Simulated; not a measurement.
A first try at a check of PAW against all-electron LAPW of Tl2S, space group P-3m1, using the Python package of the program (0.2.0).

`tl2s_paw_lapw.py`:
```python
# -*- coding: utf-8 -*-
'''PAW against all-electron LAPW for Tl2S.'''

import logging
import sys

import dft
import numpy as np

logging.basicConfig(stream=sys.stdout, format='%(name)s: %(message)s')
log = logging.getLogger('run')
log.setLevel(logging.INFO)


def count_gap(report):
    # lowest empty less highest filled band, counting bands; zero where they overlap
    return max(report.get('gap_by_band_count_ev') or 0.0, 0.0)


def main():
    cell = (
        dft.Lattice.from_parameters(4.05, 4.05, 6.063333, alpha=90.0, beta=90.0, gamma=120.0)
        .atom('Tl', (1 / 3, 2 / 3, 0.7258))
        .atom('Tl', (2 / 3, 1 / 3, 0.2742))
        .atom('S', (0.0, 0.0, 0.0))
    )

    base = cell.calculation()
    base = base.functional('lda')
    base = base.kpoints(6, 6, 4)
    base = base.occupations('fixed')
    base = base.stress().forces()
    base = base.band_table()
    variants = {
        'PAW': base.pseudopotentials('paw'),
        'LAPW': base.pseudopotentials('all_electron', lapw=True),
    }
    # totals differ by the cores that each treatment holds, so compare what does not depend on them
    rows = []
    for label, variant in variants.items():
        summary = variant.run(threads=1).report
        levels = np.array(summary['eigenvalues_ev'][0]) - summary['fermi_energy_ev']
        print(label, 'levels at the first k-point near E_F:', np.round(levels[np.abs(levels) < 5], 3))
        rows.append((label, summary['n_electrons'], np.trace(summary['stress_gpa']) / 3, float(np.abs(summary['forces_ev_ang']).max()), count_gap(summary)))
    for row in rows:
        print('; '.join(f'{name} = {round(v, 4) if isinstance(v, float) else v}' for name, v in zip(['treatment', 'electrons in bands', 'P GPa', 'max force component eV/A', 'gap by band count eV'], row)))


if __name__ == '__main__':
    main()
```

```console
$ python tl2s_paw_lapw.py
DeckWarning: basis.ecutwfc = 420 eV, auto-derived from the records' recommended cutoffs: set by Tl (normal level)
RunWarning: iter 1: σ=0 fill of 16 bands saw a band overlap (occupied 8.3750 eV > unoccupied 7.3303 eV) — on an unconverged iterate often a transient of an unconverged empty band; one that stands at [...]
RunWarning: the bands overlap at the fill by count (16 filled at each k-point of a channel): the highest filled level, 8.328239 eV at k-index 0, stands 1.0058 eV over the lowest empty one, 7.322429 [...]
PAW levels at the first k-point near E_F: [-2.324 -2.324  0.     0.04   3.185  3.185]
LAPW levels at the first k-point near E_F: [-2.326 -2.326  0.     0.039  3.183  3.183]
treatment = PAW; electrons in bands = 32.0; P GPa = -0.6815; max force component eV/A = 0.1083; gap by band count eV = 0.0
treatment = LAPW; electrons in bands = 84.0; P GPa = -0.6716; max force component eV/A = 0.1069; gap by band count eV = 0.0
```
(Warnings from the package without file and line, shortened, repeats left out.)

The script ran to its end, but the result can't be trusted. Why?

The fault: fixed occupations, though the bands overlap at this level of theory. The change:

```diff
--- before
+++ after
@@ -30,3 +30,3 @@
     base = base.kpoints(6, 6, 4)
-    base = base.occupations('fixed')
+    base = base.occupations('fermi_dirac', width=0.05)
     base = base.stress().forces()
```

After the fix:

```console
$ python tl2s_paw_lapw.py
DeckWarning: basis.ecutwfc = 420 eV, auto-derived from the records' recommended cutoffs: set by Tl (normal level)
PAW levels at the first k-point near E_F: [-1.536 -1.536  0.788  0.848  3.999  3.999]
LAPW levels at the first k-point near E_F: [-1.538 -1.538  0.789  0.847  3.998  3.998]
treatment = PAW; electrons in bands = 32.0; P GPa = -0.9985; max force component eV/A = 0.047; gap by band count eV = 0.0
treatment = LAPW; electrons in bands = 84.0; P GPa = -0.9886; max force component eV/A = 0.0455; gap by band count eV = 0.0
```
(Warnings from the package without file and line.)

What to keep in mind:
- The computed bands are complete only to about 3.8 eV above the Fermi level.
- The mesh is modest for a metal, so energies can be off by several to tens of meV an atom and pressures by half a GPa or more; differences at equal mesh fare better.
- A gap by band count of zero or less means overlapping bands, a metal.
- The starting cell is as deposited in a crystallographic database; the results hold for this polymorph, which needn't be the stable one.
- Levels are Kohn-Sham eigenvalues on this mesh, without spin-orbit coupling.
- Pressure is positive in compression; the treatments may keep other shells as core, so totals and counts of electrons can differ.
- The whole script took 22 s on 1 thread of Arm Neoverse V2 (shared host), peak memory 0.55 GiB.
